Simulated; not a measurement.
The system is SrCo2As2.

```
Sr As Co
1.0
    -1.99076    1.99076    5.72436
     1.99076   -1.99076    5.72436
     1.99076    1.99076   -5.72436
Sr As Co
1 2 2
Direct
  0.00000 0.00000 0.00000
  0.64865 0.64865 0.00000
  0.35135 0.35135 0.00000
  0.25000 0.75000 0.50000
  0.75000 0.25000 0.50000
```

The cell is a database's computed one.

| Property | Result |
| --- | --- |
| Program | unnamed code |
| Task | relaxation of cell and atoms |
| Functional | PBE |
| Dispersion | D3(BJ) |
| Potentials or basis | built-in PAW |
| Cutoff | 420 eV (not typed: the program's choice for these potentials) |
| k mesh | 9 × 9 × 9 |
| Occupations | fermi-dirac, width 0.05 eV |
| Spin | collinear spin, ferromagnetic start |
| Starting moments | [0.0, 0.0, 0.0, 2.0, 2.0] μB |

At the start: volume 18.15 Å³/atom.

How do energy, volume and symmetry change on relaxing?

It ends after 8 steps and the volume is 17.46 Å³/atom (-3.8 %); space group I4/mmm (No. 139, to 0.05 Å); moment 0.97 μB per cell.

The path:
```tsv
step	energy change (eV)	largest force (eV/Å)	volume (Å³)
1	0.0000	0.5461	90.75
2	-0.0510	0.0936	85.69
3	-0.0576	0.0417	87.18
4	-0.0579	0.0169	87.20
5	-0.0581	0.0142	87.29
6	-0.0582	0.0230	87.24
7	-0.0582	0.0001	87.29
8	-0.0573	0.0001	87.29
```

Final structure:
```cif
data_structure
_symmetry_space_group_name_H-M 'P 1'
_symmetry_Int_Tables_number 1
_cell_length_a 6.2989
_cell_length_b 6.2989
_cell_length_c 6.2989
_cell_angle_alpha 143.650
_cell_angle_beta 143.650
_cell_angle_gamma 52.351
_cell_volume 87.29
loop_
_atom_site_label
_atom_site_type_symbol
_atom_site_fract_x
_atom_site_fract_y
_atom_site_fract_z
_atom_site_occupancy
Sr1 Sr 0.00000 0.00000 0.00000 1
As1 As 0.64238 0.64238 0.00000 1
As2 As 0.35762 0.35762 0.00000 1
Co1 Co 0.25000 0.75000 0.50000 1
Co2 Co 0.75000 0.25000 0.50000 1
```

Caveat: the plane-wave basis is chosen anew once the cell has moved, so the energies of steps on either side of that aren't comparable.

Timing: the PBE+D3(BJ) cell relaxation behind this (5 atoms in its input) took 75 s (wall time) on 2 threads of Intel Xeon 6975P-C (Granite Rapids), with a peak memory of 0.78 GiB. The command was `dft run input.yaml --threads 2 --pin off --max-ram 5632MiB --backend cpu --events-out ev --progress --plain --runs-dir out`. The host was shared with other jobs. The program was a development build.
